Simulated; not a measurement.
Predict the output of the script below (the DFT code, driven from Python).

Script `deck.py`:
```python
# -*- coding: utf-8 -*-
"""TlCl from an input typed as a mapping."""

from collections import Counter
import json

import dft
import numpy as np


def main():
    config = {
        "crystal": {
            "lattice": [
                [0.0, 3.219551, 3.219551],
                [3.219551, 0.0, 3.219551],
                [3.219551, 3.219551, 0.0],
            ],
            "atoms": [
                {"symbol": "Tl", "position": [0.0, 0.0, 0.0]},
                {"symbol": "Cl", "position": [0.5, 0.5, 0.5]},
            ],
        },
        "kpoints": {"mp_grid": {"grid": [5, 5, 5]}},
        "hamiltonian": {"xc": "pbesol"},
        "scf": {"occupations": {"method": "fixed"}},
        "basis": {"ecutwfc": "250 eV"},
        "output": {"stress": True, "eigenvalues": True},
    }

    done = dft.Session.from_dict(config).plan(threads=1).execute()
    rep = done.report

    print("%-22s %14.5f eV" % ("F = E - TS", rep["free_energy_ev"]))
    print("%-22s %14.5f eV" % ("E", rep["internal_energy_ev"]))
    print("%-22s %14.5f eV" % ("Harris-Foulkes", rep["harris_foulkes_ev"]))
    print("%-22s %14.5f eV" % ("Fermi level", rep["fermi_energy_ev"]))

    # pressure is a third of the trace
    print("pressure by term (GPa)")
    for term, tensor in rep["stress_terms_gpa"].items():
        if np.any(tensor):
            print(f"  {term:28s} {np.trace(np.array(tensor)) / 3:12.3f}")
    print(f"  {'total':28s} {np.trace(np.array(rep['stress_gpa'])) / 3:12.3f}")

    fermi = rep["fermi_energy_ev"]
    print("levels less the Fermi level (eV) at the first k-points")
    for k, levels in list(zip(rep["kpoints_frac"], rep["eigenvalues_ev"]))[:3]:
        print("k = ({:.3f}, {:.3f}, {:.3f})".format(*k))
        print("   ", " ".join(f"{e - fermi:.3f}" for e in levels))

    gap = None if "band_edges_ev" not in rep else rep["band_edges_ev"][1] - rep["band_edges_ev"][0]
    print("gap on the k mesh:", "withheld (metal, or smearing too wide to tell)" if gap is None else f"{gap:.3f} eV")
    print("lowest empty less highest filled band, by band count:", round(rep["gap_by_band_count_ev"], 3), "eV")

    keep = ["free_energy_ev", "energy_sigma0_ev", "fermi_energy_ev", "n_iterations", "converged", "magnetization_mub", "n_kpoints"]
    with open("tlcl.json", "w") as handle:
        json.dump({key: rep[key] for key in keep}, handle, indent=1)

    told = Counter((n["data"]["severity"], n["data"]["kind"]) for n in done.notices if n["event"] == "notice")
    for (severity, kind), count in sorted(told.items()):
        print(f"{severity:8s} {kind} x{count}")


if __name__ == "__main__":
    main()
```

`python deck.py` gives:
```text
DeckWarning: basis.ecutwfc = 250 eV is below the records' recommended 420 eV, and the density's cutoff is lower with it unless basis.ecutrho_ratio is high enough to keep the records' density cutoff: compare with a run at a higher cutoff
F = E - TS               -12357.57800 eV
E                        -12357.57800 eV
Harris-Foulkes           -12357.57800 eV
Fermi level                   3.36771 eV
pressure by term (GPa)
  kinetic                           787.139
  hartree                           386.468
  ewald                           -1071.681
  local_pseudopotential             108.312
  nonlocal_pseudopotential          -45.171
  augmentation                       16.437
  nlcc                             -363.339
  xc                                168.249
  augmentation_tail                  -0.005
  scf_correction                      0.000
  pulay_correction                   12.538
  total                              -1.052
levels less the Fermi level (eV) at the first k-points
k = (0.000, 0.000, 0.000)
    -13.575 -9.758 -9.758 -9.758 -9.740 -9.740 -3.861 -1.602 -1.602 -1.602 7.093 7.093 7.093 9.049
k = (0.000, 0.000, 0.200)
    -13.517 -9.740 -9.740 -9.740 -9.715 -9.715 -4.285 -1.543 -1.543 -0.984 4.909 6.091 6.091 8.738
k = (0.000, 0.000, 0.400)
    -13.421 -9.770 -9.770 -9.748 -9.718 -9.718 -4.771 -1.449 -1.449 0.000 2.869 5.066 5.066 9.209
gap on the k mesh: 2.869 eV
lowest empty less highest filled band, by band count: 2.869 eV
audit    band_cg_iterations x1
audit    preconditioner_resolved x1
```
(Warnings from the package without file and line, repeats left out.)

It writes `tlcl.json`:
```json
{
 "free_energy_ev": -12357.577999303363,
 "energy_sigma0_ev": -12357.577999303363,
 "fermi_energy_ev": 3.3677072557877215,
 "n_iterations": 7,
 "converged": true,
 "magnetization_mub": 0.0,
 "n_kpoints": 10
}
```

Notes:
- The settings weren't tested for convergence.
- The cutoff lies under the one recommended for these potentials.
- Along an axis with an odd division the mesh misses the point at one half; a gap read on a finite mesh is an upper bound on this functional's gap.
- Spin-orbit coupling, left out here, can change this gap by several tenths of an eV, and inverted bands can meet off the mesh.
- Under the recommended cutoff a pressure can be off by several GPa, even in sign.
- With fixed filling the reported Fermi level is the top filled level among the k-points of the SCF.
- An absolute Fermi energy rests on an arbitrary zero of the periodic potential and has no direct meaning.
- Pressure is positive in compression.
- The structure comes from a database of computed cells and needn't be a stable or known phase.
- Levels are Kohn-Sham eigenvalues on this mesh, without spin-orbit coupling.
- Hardware and time: 0.9 s on 1 thread of Arm Neoverse V2 (shared host), peak memory 0.32 GiB.

(A comment or docstring line of the script was reworded after the run, the code is as it ran; lines on the test bed's own set-up are left out of the output.)
